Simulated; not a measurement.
NbSb$_{2}$ in the program, settings compared

Launch command:

```bash
dft run input.yaml --threads 1 --pin off --max-ram 2560MiB --backend cpu --events-out ev --progress --plain --runs-dir out
```

The input file (plane waves):

```yaml
crystal:
  lattice:
    - [0.0, 3.668871, 0.0]
    - [5.171615, -1.834436, 0.0]
    - [-0.953802, 1.834436, -7.2849]
  atoms:
    - { symbol: Sb, position: [0.142, 0.257, 0.973] }
    - { symbol: Sb, position: [0.858, 0.743, 0.027] }
    - { symbol: Nb, position: [0.843, 0.382, 0.696] }
    - { symbol: Nb, position: [0.157, 0.618, 0.304] }
    - { symbol: Sb, position: [0.596, 0.799, 0.607] }
    - { symbol: Sb, position: [0.404, 0.201, 0.393] }
  symmetry: { tolerance: 0.0003 }
kpoints:
  mp_grid: { grid: [5, 5, 5], shift: [0, 0, 0] }
magnetization:
  spin_polarized: false
scf:
  occupations: { method: fermi_dirac }
hamiltonian:
  pseudopotentials: { kind: paw }
  xc: r2scan
basis:
  ecutwfc: 500
output:
  forces: true
  stress: true
  eigenvalues: true
  write_density: true
  write_potential: true
  elf: true
  volumetric_format: npy
```

Origin of the cell: a database entry, scaled a little.

The smearing width isn't typed, so it takes its default of 0.1 eV.

Output of this run (shortened):

```
SCF iter   1: F=—  HF=-35125.576163 eV  Δρ=1.08e-2  dr2=2.83e-1  dr2_τ=3.42e-2
SCF iter   2: F=—  HF=-35125.612687 eV  Δρ=4.38e-3  dr2=1.67e-2  dr2_τ=1.14e-2  defer=1
SCF iter   3: F=—  HF=-35125.618879 eV  Δρ=2.70e-3  dr2=5.19e-3  dr2_τ=1.94e-4  defer=1
SCF iter   4: F=—  HF=-35125.622211 eV  Δρ=8.81e-4  dr2=6.85e-4  dr2_τ=2.60e-5  defer=1
SCF iter   5: F=—  HF=-35125.622585 eV  Δρ=1.42e-4  dr2=2.46e-5  dr2_τ=7.02e-7  defer=1
SCF iter   6: F=—  HF=-35125.622596 eV  Δρ=2.34e-5  dr2=1.13e-6  dr2_τ=3.43e-8  defer=1
SCF iter   7: F=-35125.622596 eV  HF=-35125.622596 eV  Δρ=6.16e-6  dr2=8.65e-8  dr2_τ=1.21e-8
SCF 1 converged in 7 iterations: F = -35125.622596 eV  dr2 = 8.65e-8
SCF converged after 7 iterations
Free energy (F): -35125.622596 eV
Harris-Foulkes:  -35125.622596 eV  (|F-HF|=7.54e-9)
Internal energy: -35125.592878 eV  (E = F + TS)
E sigma→0 (E₀):  -35125.607737 eV
Entropy (-TS):   -0.029719 eV (-4.953 meV/atom)
Fermi energy:    13.690927 eV
--- Per-component energies (eV) ---
  E_band       = -758.672602
  E_kinetic    = 1613.270582
  E_local      = -7235.098126  (includes V_loc(G=0)·N_el)
  E_nonlocal   = 1696.908343
  E_hartree    = 3124.174010
  E_xc         = -849.168154
  E_vxc        = -884.096860  (∫ρ·V_xc dr)
  E_paw        = -24594.774651  (= ΣΔE_a)
  E_vpaw       = -2254.675879  (= ΣTr[D̂ρ^β])
  E_aug_tail   = 0.000006  (compensation charges beyond the density's cutoff)
  E_vtau       = 56.678647  (kinetic-family band-sum trace: ∫τ·v_τ [+ j·A + Jᵃ·Aᵃ] dr)
  E_ewald      = -8882.544174
  E_core_change = 1.639286  (= ΣΔE_core)
  E_smearing   = -0.029719  (= −TS)
  Σ components = -35125.622596   (vs F -35125.622596, Δ=0.00e0)
--- Forces (eV/Å), atoms counted from 1 ---
  atom   1  Sb     0.586895    -0.000000     0.497527
  atom   2  Sb    -0.586895     0.000000    -0.497527
  atom   3  Nb     0.209414    -0.000000     0.351870
  atom   4  Nb    -0.209414     0.000000    -0.351870
  atom   5  Sb    -0.150833     0.000000    -0.039260
  atom   6  Sb     0.150833    -0.000000     0.039260
  max |Σ_I F_I| component: 5.55e-17 eV/Å
--- Stress (GPa, compression-positive) ---
       -0.423154      -0.000000      -0.772042
       -0.000000      -1.178766       0.000000
       -0.772041       0.000000      -0.689635
  P = ⅓ Tr σ = -0.7639 GPa (-7.639 kbar)
```

The same input was run again with these changes:

1. `kpoints.mp_grid.shift` [0, 0, 0] → [0.5, 0.5, 0.5]; `crystal.symmetry` { tolerance: 0.0003 } → { detect: false }
2. `crystal.symmetry` { tolerance: 0.0003 } → { detect: false }; `basis.ecutwfc` 500 → "29.4 Ry"; `hamiltonian.hubbard` default → { sites: [{ species: Nb, l: d, u_eff: 4.0 }], double_counting: amf }
3. `scf.occupations.method` fermi_dirac → tetrahedron_uncorrected; `basis.ecutwfc` 500 → "40.4 Ry"
4. `basis.xc_grid` default → 2

| run | end | SCF iterations | P (GPa) | max force component (eV/Å) | moment (μB) | ΔE(σ→0) (meV/atom) |
| --- | --- | --- | --- | --- | --- | --- |
| base | converged | 7 | -0.76 | 0.587 | – | 0 |
| 1 | converged | 9 | -0.73 | 0.567 | – | 2.76 |
| 2 | converged | 12 | -0.54 | 0.646 | – | – |
| 3 | converged | 7 | -0.78 | 0.570 | – | -0.67 |
| 4 | converged | 7 | -0.76 | 0.587 | – | 0.00 |

Energies are compared only where functional, datasets, charge and starting cell are the same.

Caveats of the base run: no moments, though an odd count or open d shells may carry them; no spin-orbit coupling, though heavy elements are present; the k mesh is coarse if the cell is a metal.

Run 2: the cutoff lies below the datasets' advice.

The base run took 52 s on 1 thread of Arm Neoverse V1 (shared host), peak memory 0.82 GiB, from the program's own first density.
